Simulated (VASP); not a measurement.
Set up this calculation in VASP 6.6.1, as the native input.

| Quantity | Value |
| --- | --- |
| Task | single point |
| Functional | r2SCAN |
| Potentials or basis | VASP PAW PBE potentials, release 64 (Bi_d, Te) |
| Cutoff | 520 eV |
| k mesh | 12 × 12 × 12 |
| Occupations | gaussian, width 0.1 eV |
| Spin | no spin polarisation |
| Dipole correction | no |
| Further INCAR settings | ALGO = Normal; EDIFF = 1e-06; NBANDS = 18 |

Crystal: BiTe.

```
CELL_PARAMETERS angstrom
0.00000 3.23327 3.23327
3.23327 0.00000 3.23327
3.23327 3.23327 0.00000
ATOMIC_POSITIONS crystal
Bi 0.00000 0.00000 0.00000
Te 0.50000 0.50000 0.50000
```

The input as run:

POSCAR

```
BiTe
1.0
    0.0000000000      3.2332740914      3.2332740914
    3.2332740914      0.0000000000      3.2332740914
    3.2332740914      3.2332740914      0.0000000000
Bi Te
1 1
Direct
    0.0000000000      0.0000000000      0.0000000000
    0.5000000000      0.5000000000      0.5000000000
```

INCAR.step1

```
PREC     = Accurate       # precision mode
ENCUT    = 520            # plane-wave cutoff, eV
ISMEAR   = 0              # smearing method
SIGMA    = 0.1            # smearing width, eV
LREAL    = F              # projectors in reciprocal space
LASPH    = T              # aspherical terms in the spheres
NELM     = 100            # most SCF steps
NBANDS   = 18             # bands
GGA      = PE             # functional
ALGO     = Normal         # electronic algorithm
EDIFF    = 1E-4           # SCF threshold, eV
LWAVE    = T              # write WAVECAR
LCHARG   = F              # write CHGCAR
```

INCAR.step2

```
PREC     = Accurate       # precision mode
ENCUT    = 520            # plane-wave cutoff, eV
EDIFF    = 1E-6           # SCF threshold, eV
ISMEAR   = 0              # smearing method
SIGMA    = 0.1            # smearing width, eV
LREAL    = F              # projectors in reciprocal space
LASPH    = T              # aspherical terms in the spheres
NELM     = 100            # most SCF steps
ALGO     = Normal         # electronic algorithm
ISIF     = 2              # what is computed and relaxed
LWAVE    = F              # write WAVECAR
LCHARG   = F              # write CHGCAR
METAGGA  = R2SCAN         # meta-GGA
LMIXTAU  = T            
NBANDS   = 18             # bands
ISTART   = 1
```

KPOINTS

```
regular mesh
0
Gamma
  12 12 12
```

Potentials or basis: VASP PAW PBE potentials, release 64 (Bi_d, Te).

Command:

```sh
$ cat potpaw_PBE.64/Bi_d/POTCAR potpaw_PBE.64/Te/POTCAR > POTCAR
$ cp INCAR.step1 INCAR
$ mpirun -np 1 vasp_std > vasp.out
$ cp INCAR.step2 INCAR
$ mpirun -np 1 vasp_std > vasp.out
```

Results of the run:

```
Pressure               : 0.0 GPa
Band gap on the k mesh : none (metal or under the smearing width)
```

Caveat: the PAW data sets were made with another functional, which shifts forces and pressure a little; spin-orbit coupling is left out, which moves the levels of the heavy elements.

Wall time 110 s on 1 thread of Intel(R) Xeon(R) 6975P-C (Granite Rapids), on a shared host, peak memory 0.28 GiB.
